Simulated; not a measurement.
**Cu (fcc): from the first guess to the electronic structure**

What volume does Cu (fcc) take, and is it a metal or an insulator at this level? The pressure is brought towards zero step by step, and the electronic structure follows. The run doesn't test whether this is the element's stable form.

Method: DFT LDA, scalar-relativistic, plane waves, PAW.

**What was measured.**

“Multiple origins of extra electron diffractions in fcc metals”, 2023, arxiv:2311.10326 quotes, for a bulk crystal of Cu at 300 K: lattice constant a 3.615 Å.

The results are compared with them further down.

### Step 1. The structure to begin with

The structure is cubic, space group Fm-3m (No. 225). Conventional cell: a = 3.610 Å, b = 3.610 Å, c = 3.610 Å, α = 90.00°, β = 90.00°, γ = 90.00°. Cu (site symmetry m-3m) is surrounded by 12 Cu at 2.55 Å.

Coordinates:

```
CELL_PARAMETERS angstrom
0.00000 1.80500 1.80500
1.80500 0.00000 1.80500
1.80500 1.80500 0.00000
ATOMIC_POSITIONS crystal
Cu 0.00000 0.00000 0.00000
```

### Step 2. The first run

File input.yaml:

```yaml
crystal:
  lattice:
    - [0.0, 1.805, 1.805]
    - [1.805, 0.0, 1.805]
    - [1.805, 1.805, 0.0]
  atoms:
    - { symbol: Cu, position: [0.0, 0.0, 0.0] }
basis:
  ecutwfc: 420
  ecutrho_ratio: 4
kpoints:
  mp_grid: { grid: [20, 20, 20] }
hamiltonian:
  xc: lda
scf:
  occupations: { method: gaussian, width: 0.05 }
output:
  forces: true
  stress: true
  eigenvalues: true
```

Standard output:

```text
Warning: RAYON_NUM_THREADS=4 ignored (pool sized by the plan → 4); use --threads N
Engine: dft, x86_64-unknown-linux-gnu
Pseudopotentials: kind: paw
Pseudopotential: Cu, paw, valence charge 19, recommended cutoff 420 eV (normal), Cu.paw
Functional definition: SPW92
  exchange = slater_x
  correlation = pw_c
Crystal: 1 atoms, lattice volume = 11.761 Å³
Basis set: ecut = 420 eV, 259 PW (Γ)
Bands: 14, of which v1, the nominal top of the filled ones, is band 10 counted from 1 (9 counted from 0)
Symmetry: 48 space group operations
Space group: Fm-3m (ITA 225), of the structure as read, at distance tolerance 2.3e-5 Å
k-points: 256 of 8000
Non-local potential: Cu, projectors of the file, l = 0: 3, l = 1: 2, l = 2: 3, l = 3: 1
PAW form: soft (Blöchl's): semilocal exchange-correlation on the pseudo side does not see the compensation charge
PAW frozen core: Cu, regenerated for the run's functional, and the local potential with it (the file was generated under x = pbe(κ = 0.804, μ = 0.2195149727645171), c = pbe(β = 0.06672455060314922))
PAW one-centre angular grid: Cu, 590 points (default); XC on 64 Gauss nodes
Initial density: superposition of atomic densities (neutral atoms: chi_scale 0, normalization atom), corrected by the library's trained network
Initial wavefunctions: pseudopotential atomic-orbital guess
Functional: x = slater, c = lda
SCF iter   1: F=—  HF=-6555.693973 eV  |F-HF|=—  |Δ(HF+E_count)|=         —  Δρ=2.30e-2  dr2=2.79e-2  ethr=1.77e-3  ⟨swp⟩=5.7  Hψ=18144  notcnv=0
preconditioner: auto → none  [insulator: Δε(μ)=0.067 eV  Ē_g=16.980 eV  σ=0.050 eV  W_gap=0.55  n_scr=0 (ndim 8)  ℏωp=35.9 eV  f_vac=0.000  D(μ)=0.26/eV (n_scr^D=0)  ε∞_Penn≈5.5]
SCF iter   2: F=—  HF=-6555.686809 eV  |F-HF|=—  |Δ(HF+E_count)|=   7.16e-3  Δρ=1.76e-3  dr2=2.91e-4  ethr=1.47e-4  ⟨swp⟩=2.7  Hψ=7793  notcnv=0  defer=109
SCF iter   3: F=—  HF=-6555.686766 eV  |F-HF|=—  |Δ(HF+E_count)|=   4.37e-5  Δρ=1.37e-3  dr2=5.89e-5  ethr=1.53e-6  ⟨swp⟩=2.2  Hψ=5550  notcnv=0  defer=109
SCF iter   4: F=—  HF=-6555.686797 eV  |F-HF|=—  |Δ(HF+E_count)|=   3.12e-5  Δρ=3.05e-5  dr2=5.38e-8  ethr=3.10e-7  ⟨swp⟩=1.0  Hψ=3508  notcnv=0  defer=109
iter 5 did not close the SCF: its close was put off for the readings that it lacked (scf_convergence_deferred on its scf_iter line)
SCF iter   5: F=-6555.686797 eV  HF=-6555.686797 eV  |F-HF|=1.91e-10  |Δ(HF+E_count)|=   1.27e-7  Δρ=4.81e-6  dr2=9.24e-10  ethr=2.83e-10  ⟨swp⟩=2.0  Hψ=5882  notcnv=0  defer=109
SCF iter   6: F=-6555.686797 eV  HF=-6555.686797 eV  |F-HF|=1.09e-11  |Δ(HF+E_count)|=  4.18e-11  Δρ=7.49e-7  dr2=3.27e-11  ethr=4.86e-12  ⟨swp⟩=2.8  Hψ=11450  notcnv=0
SCF 1 converged in 6 iterations: F = -6555.686797 eV  dr2 = 3.27e-11
SCF converged after 6 iterations
Free energy (F): -6555.686797 eV
Harris-Foulkes:  -6555.686797 eV  (|F-HF|=1.09e-11)
Internal energy: -6555.686514 eV  (E = F + TS)
E sigma→0 (E₀):  -6555.686655 eV
Entropy (-TS):   -0.000283 eV (-0.283 meV/atom)
Fermi energy:    16.379459 eV
--- Per-component energies (eV) ---
  E_band       = -362.462731
  E_kinetic    = 300.507653
  E_local      = -4045.211009  (includes V_loc(G=0)·N_el)
  E_nonlocal   = 394.026252
  E_hartree    = 1777.855740
  E_xc         = -89.143012
  E_vxc        = -115.612687  (∫ρ·V_xc dr)
  E_paw        = -1593.152587  (= ΣΔE_a)
  E_vpaw       = -451.884170  (= ΣTr[D̂ρ^β])
  E_aug_tail   = 0.000211  (compensation charges beyond the density's cutoff)
  E_ewald      = -3301.019422
  E_core_change = 0.449660  (= ΣΔE_core)
  E_smearing   = -0.000283  (= −TS)
  E_closure    = -0.000000  (closes the sum)
  Σ components = -6555.686797   (vs F -6555.686797, Δ=0.00e0)
--- Forces (eV/Å), atoms counted from 1 ---
  atom   1  Cu    -0.00000000     0.00000000    -0.00000000
  max |Σ_I F_I| component: 1.31e-31 eV/Å
--- Stress (GPa, compression-positive) ---
      -12.020036       0.000000       0.000000
        0.000000     -12.020036      -0.000000
       -0.000000       0.000000     -12.020036
  P = ⅓ Tr σ = -12.0200 GPa (-120.200 kbar)
--- Band table (eV; the first three rows and the last of 256) ---
  k-point 0: bands = ["-95.3335", "-53.0861", "-53.0861", "-53.0861", "6.9677", "13.3648", "13.3648", "13.3648", "14.2197", "14.2197", "39.1683", "41.4850", "41.4850", "41.4850"]
  k-point 1: bands = ["-95.3331", "-53.0889", "-53.0865", "-53.0865", "7.0594", "13.3450", "13.3827", "13.3827", "14.2125", "14.2125", "38.6227", "40.3377", "41.1876", "41.1876"]
  k-point 2: bands = ["-95.3320", "-53.0968", "-53.0877", "-53.0877", "7.3320", "13.2900", "13.4308", "13.4308", "14.1964", "14.1964", "36.4927", "39.8191", "40.6024", "40.6024"]
  k-point 255: bands = ["-95.3141", "-53.1610", "-53.1610", "-53.1297", "12.2470", "12.8490", "12.8490", "14.1761", "14.9434", "22.5998", "22.5998", "24.7966", "25.0795", "44.6346"]
```

Wall time 0.6 s (4 threads of an x86-64 CPU, shared host); peak memory 0.34 GiB.

Read off: volume 11.761 Å³/atom, pressure -12.02 GPa, no gap.

### Step 3. Volume 10.819 Å³/atom

Edit input.yaml of step 2 so:

```diff
@@ -2,5 +2,5 @@
   lattice:
-    - [0.0, 1.805, 1.805]
-    - [1.805, 0.0, 1.805]
-    - [1.805, 1.805, 0.0]
+    - [0.0, 1.7554378669, 1.7554378669]
+    - [1.7554378669, 0.0, 1.7554378669]
+    - [1.7554378669, 1.7554378669, 0.0]
   atoms:
```

Standard output:

```text
Warning: RAYON_NUM_THREADS=4 ignored (pool sized by the plan → 4); use --threads N
[... 6 set-up lines as earlier in the session ...]
Crystal: 1 atoms, lattice volume = 10.819 Å³
Basis set: ecut = 420 eV, 181 PW (Γ)
Bands: 14, of which v1, the nominal top of the filled ones, is band 10 counted from 1 (9 counted from 0)
[... 1 set-up line as earlier in the session ...]
Space group: Fm-3m (ITA 225), of the structure as read, at distance tolerance 2.2e-5 Å
k-points: 256 of 8000
[... 7 set-up lines as earlier in the session ...]
SCF iter   1: F=—  HF=-6555.728488 eV  |F-HF|=—  |Δ(HF+E_count)|=         —  Δρ=2.26e-2  dr2=2.40e-2  ethr=1.77e-3  ⟨swp⟩=5.5  Hψ=18228  notcnv=0
preconditioner: auto → none  [metal: Δε(μ)=0.029 eV  Ē_g=18.019 eV  σ=0.050 eV  W_gap=0.31  n_scr=0 (ndim 8)  ℏωp=37.4 eV  f_vac=0.000  D(μ)=0.33/eV (n_scr^D=0)]
SCF iter   2: F=—  HF=-6555.721941 eV  |F-HF|=—  |Δ(HF+E_count)|=   6.55e-3  Δρ=2.11e-3  dr2=3.88e-4  ethr=1.26e-4  ⟨swp⟩=2.7  Hψ=7909  notcnv=0  defer=109
SCF iter   3: F=—  HF=-6555.721850 eV  |F-HF|=—  |Δ(HF+E_count)|=   9.12e-5  Δρ=1.43e-3  dr2=5.93e-5  ethr=2.04e-6  ⟨swp⟩=2.1  Hψ=4889  notcnv=0  defer=109
SCF iter   4: F=—  HF=-6555.721873 eV  |F-HF|=—  |Δ(HF+E_count)|=   2.37e-5  Δρ=3.20e-5  dr2=7.04e-8  ethr=3.12e-7  ⟨swp⟩=1.0  Hψ=3483  notcnv=0  defer=109
iter 5 did not close the SCF: its close was put off for the readings that it lacked (scf_convergence_deferred on its scf_iter line)
SCF iter   5: F=-6555.721873 eV  HF=-6555.721873 eV  |F-HF|=5.46e-11  |Δ(HF+E_count)|=   5.76e-8  Δρ=3.08e-6  dr2=1.68e-10  ethr=3.70e-10  ⟨swp⟩=2.0  Hψ=5838  notcnv=0  defer=109
SCF iter   6: F=-6555.721873 eV  HF=-6555.721873 eV  |F-HF|=2.73e-12  |Δ(HF+E_count)|=  9.46e-11  Δρ=3.85e-7  dr2=3.62e-12  ethr=1.00e-12  ⟨swp⟩=2.7  Hψ=11028  notcnv=0
SCF 1 converged in 6 iterations: F = -6555.721873 eV  dr2 = 3.62e-12
SCF converged after 6 iterations
Free energy (F): -6555.721873 eV
Harris-Foulkes:  -6555.721873 eV  (|F-HF|=2.73e-12)
Internal energy: -6555.721488 eV  (E = F + TS)
E sigma→0 (E₀):  -6555.721681 eV
Entropy (-TS):   -0.000385 eV (-0.385 meV/atom)
Fermi energy:    18.281331 eV
--- Per-component energies (eV) ---
  E_band       = -331.289438
  E_kinetic    = 301.692995
  E_local      = -3890.052317  (includes V_loc(G=0)·N_el)
  E_nonlocal   = 393.344183
  E_hartree    = 1715.314722
  E_xc         = -89.982068
  E_vxc        = -116.714947  (∫ρ·V_xc dr)
  E_paw        = -1592.270205  (= ΣΔE_a)
  E_vpaw       = -450.188976  (= ΣTr[D̂ρ^β])
  E_aug_tail   = 0.000254  (compensation charges beyond the density's cutoff)
  E_ewald      = -3394.218712
  E_core_change = 0.449660  (= ΣΔE_core)
  E_smearing   = -0.000385  (= −TS)
  E_closure    = 0.000000  (closes the sum)
  Σ components = -6555.721873   (vs F -6555.721873, Δ=0.00e0)
--- Forces (eV/Å), atoms counted from 1 ---
  atom   1  Cu    -0.00000000     0.00000000    -0.00000000
  max |Σ_I F_I| component: 5.55e-32 eV/Å
--- Stress (GPa, compression-positive) ---
        1.226804       0.000000      -0.000000
        0.000000       1.226804       0.000000
        0.000000       0.000000       1.226804
  P = ⅓ Tr σ = 1.2268 GPa (12.268 kbar)
--- Band table (eV; the first three rows and the last of 256) ---
  k-point 0: bands = ["-93.6662", "-51.3952", "-51.3952", "-51.3952", "8.1877", "14.9735", "14.9735", "14.9735", "15.9463", "15.9463", "41.7157", "44.7030", "44.7030", "44.7030"]
  k-point 1: bands = ["-93.6657", "-51.3991", "-51.3958", "-51.3958", "8.2851", "14.9506", "14.9938", "14.9938", "15.9380", "15.9380", "41.2671", "43.3990", "44.3975", "44.3975"]
  k-point 2: bands = ["-93.6642", "-51.4102", "-51.3974", "-51.3974", "8.5745", "14.8870", "15.0483", "15.0483", "15.9192", "15.9192", "39.3119", "42.6110", "43.8005", "43.8005"]
  k-point 255: bands = ["-93.6374", "-51.4985", "-51.4985", "-51.4551", "13.6832", "14.3778", "14.3778", "15.8919", "16.7698", "24.8130", "24.8130", "27.1028", "27.7624", "47.7810"]
```

Wall time 0.65 s (4 threads of an x86-64 CPU, shared host); peak memory 0.33 GiB.

Read off: volume 10.819 Å³/atom, pressure 1.23 GPa, metallic.

[end of part 1 of 2]
